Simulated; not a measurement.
## LaZn₂: levels along high-symmetry lines

```
CELL_PARAMETERS angstrom
-2.33850 3.80750 3.87450
2.33850 -3.80750 3.87450
2.33850 3.80750 -3.87450
ATOMIC_POSITIONS crystal
La 0.79400 0.54400 0.25000
La 0.20600 0.45600 0.75000
Zn 0.22100 0.16400 0.05700
Zn 0.60700 0.16400 0.44300
Zn 0.77900 0.83600 0.94300
Zn 0.39300 0.83600 0.55700
```

Atoms are numbered in the order listed.

The cell is COD entry 1537766, as deposited and not checked against the literature; nothing was relaxed.

Spin–orbit coupling is left out, though it moves levels of the heavy atoms by tenths of an eV or more.

These are results of an electronic-structure code, DFT, PBE, all-electron LAPW, scalar-relativistic, not measurements.

Sampling and basis: a Γ-centred 7×9×9 k mesh, Fermi–Dirac smearing of 0.05 eV, basis error target 0.5 meV/atom, no spin polarisation; this mesh doesn't keep the crystal's whole symmetry, which leaves small spurious terms.

Points in fractions of the reciprocal vectors of this cell: Γ (0, 0, 0), X (0.5, 0.5, -0.5), F2 (0.341, 0.659, -0.341), Σ0 (-0.341, 0.341, 0.341), Y0 (0.491, -0.491, 0.491), U0 (0.509, 0.491, -0.491). The path joins them by straight lines in the order Γ–X–F2–Σ0–Γ–Y0–U0–X–Γ; legs that retrace an earlier one aren't tabulated. Energies are in eV from the Fermi level.

(1) List the levels at U0 between -20 and 2 eV.

(2) List the levels at F2 between -20 and 2 eV.

(3) List the levels at Σ0 between -20 and 2 eV.

(4) What is the band gap?

Results:

(1) -16.83, -16.76, -16.50, -16.34, -16.29, -16.15, -7.22, -7.17, -7.15, -7.11, -7.10, -7.06, -7.04, -6.99 (×2), -6.98, -6.91, -6.86, -6.77, -6.74, -6.72 (×2), -6.66, -6.62, -6.57, -6.56, -4.97, -4.49, -4.39, -2.34, -0.38, -0.15, 0.91 (×2), 1.10, 1.14, 1.30, 1.32, 1.42, 1.59, 1.76, 1.81, 1.89, 1.99, 1.99.

(2) -16.79, -16.69, -16.62, -16.37, -16.36, -16.16, -7.27, -7.20, -7.14, -7.12, -7.09, -7.08, -7.07, -7.03, -6.94, -6.94, -6.90, -6.82, -6.76, -6.75 (×2), -6.68, -6.62, -6.60, -6.54, -6.47, -4.46, -4.46, -4.14, -2.15, -1.56, -1.34, 0.04, 0.21, 1.23, 1.26, 1.41, 1.54, 1.64, 1.81, 1.85, 1.90, 1.92, 1.98.

(3) -16.79, -16.69, -16.62, -16.37, -16.36, -16.16, -7.27, -7.20, -7.14, -7.12, -7.09, -7.08, -7.07, -7.03, -6.94, -6.94, -6.90, -6.82, -6.76, -6.75 (×2), -6.68, -6.62, -6.60, -6.54, -6.47, -4.46, -4.46, -4.14, -2.15, -1.56, -1.34, 0.04, 0.21, 1.23, 1.26, 1.41, 1.54, 1.64, 1.81, 1.85, 1.90, 1.92, 1.98.

(4) none: bands cross the Fermi level, a metal.

The run behind this (6 atoms in its input) took 8.5 min on 2 threads (processor not recorded). The program was a development build.
